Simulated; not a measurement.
# LaCoO3 (R-3c): how the settings move a single-point run, part 2 of 2

Aim: see which settings change the result for LaCoO3 (R-3c), by how much, and at what cost.

Reference level DFT PBE, scalar-relativistic, plane waves, PAW. The steps go on from the part before.

## Step 5: Variant: hubbard.sites [{species: La, l: f, u_eff: 5.0}], hubbard.double_counting fll, eigensolver.kind davidson, lower_state_search left out

Input file input.yaml:

```yaml
crystal:
  lattice:
    - [2.746065660635, 1.58544174838, 4.378868775]
    - [-2.746065660635, 1.58544174838, 4.378868775]
    - [0.0, -3.17088349676, 4.378868775]
  atoms:
    - { symbol: La, position: [0.75, 0.75, 0.75] }
    - { symbol: La, position: [0.25, 0.25, 0.25] }
    - { symbol: Co, position: [0.0, 0.0, 0.0], spin: 4.0 }
    - { symbol: Co, position: [0.5, 0.5, 0.5], spin: 4.0 }
    - { symbol: O, position: [0.6918607475, 0.8081392525, 0.25] }
    - { symbol: O, position: [0.8081392525, 0.25, 0.6918607475] }
    - { symbol: O, position: [0.25, 0.6918607475, 0.8081392525] }
    - { symbol: O, position: [0.3081392525, 0.1918607475, 0.75] }
    - { symbol: O, position: [0.1918607475, 0.75, 0.3081392525] }
    - { symbol: O, position: [0.75, 0.3081392525, 0.1918607475] }
basis:
  ecutwfc: 420
  ecutrho_ratio: 4
kpoints:
  mp_grid: { grid: [6, 6, 6] }
hamiltonian:
  xc: pbe
  hubbard: { sites: [{ species: La, l: f, u_eff: 5.0 }], double_counting: fll }
scf:
  occupations: { method: gaussian, width: 0.05 }
  eigensolver: { kind: davidson }
output:
  forces: true
  stress: true
  write_density: true
  write_potential: true
  elf: true
  volumetric_format: npy
magnetization:
  spin_polarized: true
```

Launch:

```console
$ dft run input.yaml --threads 4 --pin off --max-ram 8192MiB --backend cpu --events-out ev --progress --plain --runs-dir out
```

Output, cut to the lines that bear on the results:

```text
Warning: where an SCF of this run starts from atoms to list the orders of its open shells, Co (sites 2, 3, from 0) starts with 3.00 μB on its 3d shell, in the place of the 4.00 μB that the deck gives it: its open shells can hold no more by Hund's first rule. To start from spheres of the [...]
Warning: RAYON_NUM_THREADS=4 ignored (pool sized by the plan → 4); use --threads N
La: projections on atomic orbitals take those of the free atom [Kr 4d10] 4f0 5s2 5p6 5d1 6s2, of charge +0.00 (hamiltonian.pseudopotentials.projection_atoms); the dataset's partial waves leave at most 1.9e-5 of an orbital's norm unspanned inside its sphere
Co: projections on atomic orbitals take those of the free atom [Ne] 3s2 3p6 3d7 4s2, of charge +0.00 (hamiltonian.pseudopotentials.projection_atoms); the dataset's partial waves leave at most 1.4e-6 of an orbital's norm unspanned inside its sphere
[...]
SCF converged after 18 iterations
Magnetization: 2.8968 μB (47.4484 up, 44.5516 down)
Absolute magnetization: 3.0698 μB (∫|ρ↑−ρ↓|, with the PAW one-centre terms)
Spin contamination: 0.0644 ħ² per cell (⟨S²⟩ above its minimum at these occupations)
[...]
Free energy (F): -26163.393685 eV
[...]
E sigma→0 (E₀):  -26163.389618 eV
Entropy (-TS):   -0.008135 eV (-0.814 meV/atom)
Fermi energy:    13.490785 eV
[...]
--- Forces (eV/Å), atoms counted from 1 ---
  atom   1  La    -0.00000000     0.00000000    -0.00000000
  atom   2  La     0.00000000     0.00000000     0.00000000
  atom   3  Co     0.00000000     0.00000000    -0.00000000
  atom   4  Co     0.00000000     0.00000000     0.00000000
  atom   5  O      0.07119972    -0.00000000     0.00000000
  atom   6  O     -0.03559986    -0.06166077    -0.00000000
  atom   7  O     -0.03559986     0.06166077     0.00000000
  atom   8  O     -0.07119972     0.00000000    -0.00000000
[...]
--- Stress (GPa, compression-positive) ---
        2.114864       0.000000       0.000000
        0.000000       2.114864       0.000000
        0.000000      -0.000000       1.504821
  P = ⅓ Tr σ = 1.9115 GPa (19.115 kbar)
--- Band table (eV; the first three rows and the last of 64) ---
[...]
Occupation matrices written to <dir>
```

Run time: 23 s. Hardware: 4 threads of Intel Xeon 6975P-C (Granite Rapids), shared host; peak memory 1.6 GiB.

Changing the Hubbard U, solver and search for lower states moves the energy by +101.8 meV/atom, and the pressure goes from 0.0 to 1.9 GPa and the largest force goes from 0.00 to 0.07 eV/Å. The U term adds an energy of its own, so the shift says nothing about which run is better.

## Step 6: Variant: mp_grid.shift [0.5, 0.5, 0.5], occupations.method fermi_dirac, occupations.width 0.15, accuracy low, lower_state_search left out

Input file input.yaml:

```yaml
crystal:
  lattice:
    - [2.746065660635, 1.58544174838, 4.378868775]
    - [-2.746065660635, 1.58544174838, 4.378868775]
    - [0.0, -3.17088349676, 4.378868775]
  atoms:
    - { symbol: La, position: [0.75, 0.75, 0.75] }
    - { symbol: La, position: [0.25, 0.25, 0.25] }
    - { symbol: Co, position: [0.0, 0.0, 0.0], spin: 4.0 }
    - { symbol: Co, position: [0.5, 0.5, 0.5], spin: 4.0 }
    - { symbol: O, position: [0.6918607475, 0.8081392525, 0.25] }
    - { symbol: O, position: [0.8081392525, 0.25, 0.6918607475] }
    - { symbol: O, position: [0.25, 0.6918607475, 0.8081392525] }
    - { symbol: O, position: [0.3081392525, 0.1918607475, 0.75] }
    - { symbol: O, position: [0.1918607475, 0.75, 0.3081392525] }
    - { symbol: O, position: [0.75, 0.3081392525, 0.1918607475] }
basis:
  ecutwfc: 420
  ecutrho_ratio: 4
kpoints:
  mp_grid: { grid: [6, 6, 6], shift: [0.5, 0.5, 0.5] }
hamiltonian:
  xc: pbe
scf:
  occupations: { method: fermi_dirac, width: 0.15 }
output:
  forces: true
  stress: true
  write_density: true
  write_potential: true
  elf: true
  volumetric_format: npy
magnetization:
  spin_polarized: true
accuracy: low
```

Launch:

```console
$ dft run input.yaml --threads 4 --pin off --max-ram 8192MiB --backend cpu --events-out ev --progress --plain --runs-dir out
```

Output, cut to the lines that bear on the results:

```text
Warning: where an SCF of this run starts from atoms to list the orders of its open shells, Co (sites 2, 3, from 0) starts with 3.00 μB on its 3d shell, in the place of the 4.00 μB that the deck gives it: its open shells can hold no more by Hund's first rule. To start from spheres of the [...]
Warning: RAYON_NUM_THREADS=4 ignored (pool sized by the plan → 4); use --threads N
band count auto-derived: 62 (N_el = 92.0; filled up to band 46; 60 by the electrons, moments and atoms)
[...]
Pseudopotentials: kind: paw
Pseudopotential: La, paw, valence charge 11, recommended cutoff 420 eV (normal), La.paw
Pseudopotential: Co, paw, valence charge 17, recommended cutoff 420 eV (normal), Co.paw
Pseudopotential: O, paw, valence charge 6, recommended cutoff 420 eV (normal), O.paw
Functional definition: PBE
[...]
Crystal: 10 atoms, lattice volume = 114.386 Å³
Basis set: ecut = 420 eV, 2217 PW (Γ), exchange–correlation on 80×80×80 points (8 copies of the dense FFT grid, shifted against one another)
[...]
SCF converged after 12 iterations
Magnetization: 2.7554 μB (47.3777 up, 44.6223 down)
Absolute magnetization: 2.9121 μB (∫|ρ↑−ρ↓|, with the PAW one-centre terms)
Spin contamination: 0.0572 ħ² per cell (⟨S²⟩ above its minimum at these occupations)
[...]
Free energy (F): -26164.672074 eV
[...]
E sigma→0 (E₀):  -26164.436737 eV
Entropy (-TS):   -0.470673 eV (-47.067 meV/atom)
Fermi energy:    13.403508 eV
[...]
--- Forces (eV/Å), atoms counted from 1 ---
  atom   1  La    -0.00000000     0.00000000    -0.00000000
  atom   2  La     0.00000000    -0.00000000     0.00000000
  atom   3  Co    -0.00000000     0.00000000    -0.00000000
  atom   4  Co     0.00000000     0.00000000    -0.00000000
  atom   5  O      0.00601670    -0.00000000     0.00000000
  atom   6  O     -0.00300835    -0.00521062    -0.00000000
  atom   7  O     -0.00300835     0.00521062     0.00000000
  atom   8  O     -0.00601670     0.00000000    -0.00000000
[...]
--- Stress (GPa, compression-positive) ---
        0.143546       0.000000      -0.000000
        0.000000       0.143546      -0.000000
        0.000000      -0.000000      -0.128312
  P = ⅓ Tr σ = 0.0529 GPa (0.529 kbar)
--- Band table (eV; the first three rows and the last of 56) ---
[...]
```

Wall time 7.3 s (4 threads of Intel Xeon 6975P-C (Granite Rapids), shared host); peak memory 0.76 GiB.

Changing the k-point mesh, smearing, accuracy level and search for lower states moves the energy by -2.9 meV/atom (σ→0 values), and the absolute moment goes from 3.08 to 2.91 μB.

## Step 7: Side by side

The summary covers parts 1 to 2.

```
                                                                                                                                    run     ending                                          energy change  pressure (GPa)  gap (eV)  abs. moment (μB)  force (eV/Å)  cycles   time
                                                                                                                              reference  converged                                                      0             0.0      0.00              3.08          0.00       -   17 s
                                                                                  1: preconditioner kerker, lower_state_search left out  converged                                           0.0 meV/atom             0.0      0.00              3.08          0.00      12   14 s
                                                                                     2: dr2_threshold 1.0e-05, lower_state_search light  converged                                           0.0 meV/atom             0.0      0.00              3.08          0.00      10   14 s
3: hubbard.sites [{species: La, l: f, u_eff: 5.0}], hubbard.double_counting fll, eigensolver.kind davidson, lower_state_search left out  converged  +101.8 meV/atom (U changed: no physical gain or loss)             1.9      0.00              3.07          0.07      18   23 s
    4: mp_grid.shift [0.5, 0.5, 0.5], occupations.method fermi_dirac, occupations.width 0.15, accuracy low, lower_state_search left out  converged                                    -2.9 meV/atom (σ→0)             0.1      0.00              2.91          0.01      12  7.3 s
```

Times don't compare one to one where runs were asked for different outputs or read a saved state (see the inputs); cycles may leave out searches for a lower state.

Residual by cycle in the longest SCF loop of each run; runs are numbered as in the table. The quantity is the density residual dr2, in eV.

```
cycle  reference    run 1    run 2    run 3    run 4
    1     2.3e-9     5.13     5.13     16.9     5.13
    3          -    0.955    0.955    0.623    0.971
    4          -   0.0481   0.0481   0.0595   0.0499
    6          -  0.00235  0.00235  0.00518  0.00861
    7          -  0.00258  0.00258   0.0157  0.00408
    9          -   1.1e-5   1.1e-5    0.067   4.1e-6
   10          -   2.7e-7   4.0e-7   0.0261   1.1e-6
   12          -   2.5e-8        -   2.0e-4   2.2e-9
   13          -        -        -   1.3e-4        -
   15          -        -        -   4.7e-6        -
   16          -        -        -   1.2e-6        -
   18          -        -        -   1.8e-8        -
```

What this shows: A changed U is a change of model: its shifts are not errors of convergence.
